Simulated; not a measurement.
## La-139 fingerprints of the forms of LaF3

All values are calculated (DFT, r2SCAN, plane waves and PAW, scalar-relativistic, 500 eV cutoff), not measured. Q(La-139) = 206.0 mb, I = 7/2. The cells come from the COD and the Materials Project (computed, not necessarily observed phases), with the atoms as given or relaxed (PBE, cell held). Calculated pressures reach 3 GPa in size in them. Spin–orbit coupling is left out, which moves gradients at and beside heavy atoms (La) by some per cent and at some sites by far more.

Q: A calculated La-139 parameter set reads: |C_Q| = 67.9 MHz, η = 0.24. Which structure does it belong to?
A.
LaF3
Space group P-3c1 (No. 165); a = 7.1672, c = 7.3318 Å, γ = 120.00°.

| site | Wyckoff | site symmetry | x | y | z |
| --- | --- | --- | --- | --- | --- |
| La | 6f | .2. | 0.3418 | 0.3418 | 0.7500 |
| F7 | 2a | 32. | 0.0000 | 0.0000 | 0.7500 |
| F9 | 4d | 3.. | 0.3333 | 0.6667 | 0.8177 |
| F13 | 12g | 1 | 0.3119 | 0.9440 | 0.5814 |
B.
LaF3
Space group P6_322 (No. 182); a = 7.1760, c = 7.3440 Å, γ = 120.00°.

```csv
site,Wyckoff,site symmetry,x,y,z
La,6g,.2.,0.3279,0.3279,0.0000
F7,12i,1,0.3448,0.0008,0.1659
F19,4f,3..,0.3333,0.6667,0.0018
F23,2b,3.2,0.0000,0.0000,0.2500
```

A: B. LaF3 in P6_322 gives |C_Q| = 67.9 MHz, η = 0.24; there La has 12 F at 2.41–2.98 Å. LaF3 in P-3c1 gives |C_Q| = 16.8 MHz, η = 0.82; there La has 11 F at 2.41–3.01 Å.

Cost: of two timed runs behind this (inputs of 24 atoms), the shorter needed 69 s of wall time and the longer 80 s, on one thread of Arm Neoverse V1 or Intel Xeon Platinum 8488C (Sapphire Rapids). Launch command: `dft run input.yaml --threads 1 --pin off --max-ram 3072MiB --backend cpu --events-out ev --progress --plain --runs-dir out`. The hosts were shared with other jobs. The program was a development build.
